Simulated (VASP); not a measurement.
TiPt: relaxation of the atoms with revPBE

TiPt:

```
CELL_PARAMETERS angstrom
3.19200 0.00000 0.00000
0.00000 3.19200 0.00000
0.00000 0.00000 3.19200
ATOMIC_POSITIONS crystal
Pt 0.00358 0.99879 0.99778
Ti 0.49784 0.50244 0.49989
```

The cell isn't the ideal one: atoms moved at random, drawn with an rms of 0.02 Å.

| Quantity | Value |
| --- | --- |
| Program | VASP 6.6.1 |
| Task | relaxation of the atoms |
| Functional | revPBE |
| Potentials or basis | VASP PAW PBE potentials, release 54 (Pt, Ti_sv) |
| Cutoff | 520 eV |
| k mesh | 8 × 8 × 8 |
| Occupations | methfessel-paxton, width 0.1 eV |
| Spin | no spin polarisation |
| Optimiser | BFGS |
| Further INCAR settings | ALGO = Fast; EDIFF = 1.00e-06 |

* Energy gained by relaxing: 0.4 meV/atom
* Ionic steps: 3
* Pressure after relaxing: 0.5 GPa
* Band gap on the k mesh: none (metal or under the smearing width)

The path:
```tsv
step	energy change (eV)	largest force (eV/Å)	pressure (GPa)
1	0.0000	0.0625	0.50
2	-0.0001	0.0576	0.49
3	-0.0007	0.0003	0.46
```

Final structure:
```cif
data_structure
_symmetry_space_group_name_H-M 'P 1'
_symmetry_Int_Tables_number 1
_cell_length_a 3.1920
_cell_length_b 3.1920
_cell_length_c 3.1920
_cell_angle_alpha 90.000
_cell_angle_beta 90.000
_cell_angle_gamma 90.000
_cell_volume 32.52
loop_
_atom_site_label
_atom_site_type_symbol
_atom_site_fract_x
_atom_site_fract_y
_atom_site_fract_z
_atom_site_occupancy
Pt1 Pt 0.00072 0.00061 0.99883 1
Ti1 Ti 0.50069 0.50062 0.49884 1
```

Levels at points of the mesh, in eV from the Fermi level:
```tsv
k point	band 9	band 10	band 11	band 12	band 13	band 14
(0.00, 0.00, 0.00)	-2.93	-2.93	0.66	0.66	2.20	2.20
(0.50, 0.00, 0.00)	-3.34	-2.39	-0.96	-0.70	0.19	0.19
(0.00, 0.50, 0.00)	-3.34	-2.39	-0.96	-0.70	0.19	0.19
(0.50, 0.50, 0.00)	-1.47	-0.84	0.06	0.06	1.06	2.14
(0.00, 0.50, 0.50)	-1.47	-0.84	0.06	0.06	1.06	2.37
(0.50, 0.50, 0.50)	-1.90	-1.90	-1.40	-1.40	2.20	2.20
```

It took 5.1 min on 1 thread of Intel(R) Xeon(R) Platinum 8488C (Sapphire Rapids), on a shared host, peak memory 0.2 GiB.

Caveat: the PAW data sets were made with another functional, which shifts forces and pressure a little. Spin-orbit coupling is left out, which matters for the levels of Pt.
